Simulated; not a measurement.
# Equation of state of AgI from a dense series

```xyz
2
Lattice="0.0000 3.0335 3.0335 3.0335 0.0000 3.0335 3.0335 3.0335 0.0000" Properties=species:S:1:pos:R:3 pbc="T T T"
Ag    0.0000    0.0000    0.0000
I     3.0335    3.0335    3.0335
```

Atoms are numbered in the order listed.

The cell is COD entry 1509386, as deposited and not checked against the literature; nothing was relaxed.

Spin–orbit coupling is left out, though it moves levels of the heavy atoms by tenths of an eV or more.

The calculation used an electronic-structure code, DFT, PBEsol, all-electron LAPW, scalar-relativistic.

Sampling and basis: a Γ-centred 8×8×8 k mesh, Fermi–Dirac smearing of 0.02 eV, basis error target 0.25 meV/atom, no spin polarisation.

The cell is scaled evenly. Fractional coordinates are held (clamped ions).

| V (Å³/atom) | P (GPa) |
| --- | --- |
| 26.240 | 1.07 |
| 26.254 | 1.04 |
| 26.798 | 0.02 |
| 27.077 | -0.46 |
| 27.356 | -0.90 |
| 27.635 | -1.31 |
| 27.915 | -1.70 |
| 28.194 | -2.06 |
| 28.473 | -2.40 |
| 28.752 | -2.72 |
| 29.590 | -3.54 |

Question: Fit a third-order Birch–Murnaghan curve to the pressures.

Answer: P = (3B0/2)(y^(7/2) − y^(5/2))[1 + (3/4)(B0′ − 4)(y − 1)] with y = (V0/V)^(2/3) fits within 0.01 GPa for V0 = 26.809 Å³/atom, B0 = 47.0 GPa and B0′ = 5.46.

Question: Predict the pressure at the withheld volume, 29.031 Å³/atom.

Answer: There y = 0.9483, so the fit gives -3.01 GPa; the run gave -3.01 GPa.

Cost: 12 timed runs behind this (inputs of 2 atoms) took 7.4 to 19 s of wall time each (median 8.9 s), on one thread of various Arm Neoverse and Intel Xeon processors. Launch command: `dft run input.yaml --threads 1 --pin off --max-ram 3072MiB --backend cpu --events-out ev --progress --plain --runs-dir out`. The hosts were shared, so the times are rough. The program was a development build.
